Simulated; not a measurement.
**What moves the field gradients of Al₁₂W?**

Cell of run 1: a computed structure from the Materials Project (it need not be an observed phase), taken as it stands.

Space group Im-3 (No. 204); a = 7.5309 Å.

```
site  Wyckoff  site symmetry       x       y       z
  Al      24g            m..  0.1869  0.3076  0.0000
   W       2a           m-3.  0.0000  0.0000  0.0000
```

One atom of each set is listed; the run and its k-mesh use a cell of 13 atoms with edges of 6.52, 6.52, 6.52 Å.

All runs are DFT with the program (plane waves and PAW, scalar-relativistic unless spin–orbit coupling is named, Γ-centred meshes, Fermi–Dirac smearing where given) in this cell.

Run 1: PBE, atoms as given; 420 eV, 6×6×6 k-points, smearing 0.05 eV.
Run 2: r2SCAN, atoms as given; 500 eV, 6×6×6 k-points, smearing 0.05 eV.
Run 3: PBE with spin–orbit coupling, atoms as given; 420 eV, 6×6×6 k-points, smearing 0.05 eV.

```csv
run,Al V_zz (η)
1,-2.17 (0.49)
2,-2.12 (0.46)
3,?
```

V_zz in 10²¹ V/m²; 1 of the 2 sets of like atoms are followed.

**Question.** Estimate the row of run 3.

**Answer.** Al: -2.15 (0.50). It lies nearest to run 1, from whose tensors on these sites it differs by 0.02 at most (largest principal value of the difference). Taken one at a time, the functional (r2SCAN with its higher cutoff) moves the tensors on these sites by up to 0.08 (largest principal value of the change, on Al), spin–orbit coupling by 0.02.

With these PAW files V_zz is typically within 2 to 3 % of all-electron values, but misses above 10 % occur on Al. In runs 1, 2, 3 there is no gap above 0.1 eV, so the gradients can move by 10 % or more with the k-mesh.

Cost: 3 timed runs behind this (inputs of 13 atoms) took 13 to 98 s of wall time each, on one thread of Arm Neoverse V1. Launch command: `dft run input.yaml --threads 1 --pin off --max-ram 2560MiB --backend cpu --events-out ev --progress --plain --runs-dir out`. The hosts were shared with other jobs. The program was a development build.
